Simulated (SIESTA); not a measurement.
MgTe:

```
CELL_PARAMETERS angstrom
4.52000 0.00000 0.00000
-2.26000 3.91443 0.00000
0.00000 0.00000 7.33000
ATOMIC_POSITIONS crystal
Te 0.66667 0.33333 0.88500
Te 0.33333 0.66667 0.38500
Mg 0.66667 0.33333 0.50000
Mg 0.33333 0.66667 0.00000
```

Base run:

| Property | Result |
| --- | --- |
| Program | SIESTA 5.4.2 |
| Functional | AM05 |
| Potentials or basis | PseudoDojo 0.4 standard (PBEsol files) |
| Basis | DZP (energy shift 0.003 Ry; two zetas on semicore shells) |
| Grid cutoff | 800 Ry |
| Energy shift | 0.003 Ry |
| k mesh | 7 × 7 × 4 |
| Occupations | fermi-dirac, width 0.05 eV |
| Spin | no spin polarisation |

Its results: band gap on the k mesh 2.52 eV, direct; pressure 2.1 GPa; largest force 0.269 eV/Å.

**Question.** The run is repeated on the same cell with these changes: functional from AM05 to WC. What comes out?

**Answer.** Band gap on the k mesh 2.45 eV, direct; pressure 1.8 GPa; largest force 0.273 eV/Å.

Caveats: the potentials were made for another functional, which shifts forces and pressure; spin-orbit coupling is left out, which moves the levels of the heavy elements; an odd mesh through Γ misses points on the zone boundary, where band edges often lie; the basis of atomic orbitals isn't converged, which shifts pressures, moduli and gaps.

Wall-clock times with 4 atoms in the input: WC single point, 55 s; AM05 single point, 55 s. They ran on one thread of AMD EPYC 7R43 (Zen 3). This isn't a like-for-like benchmark. The hosts were shared, so the times are rough.
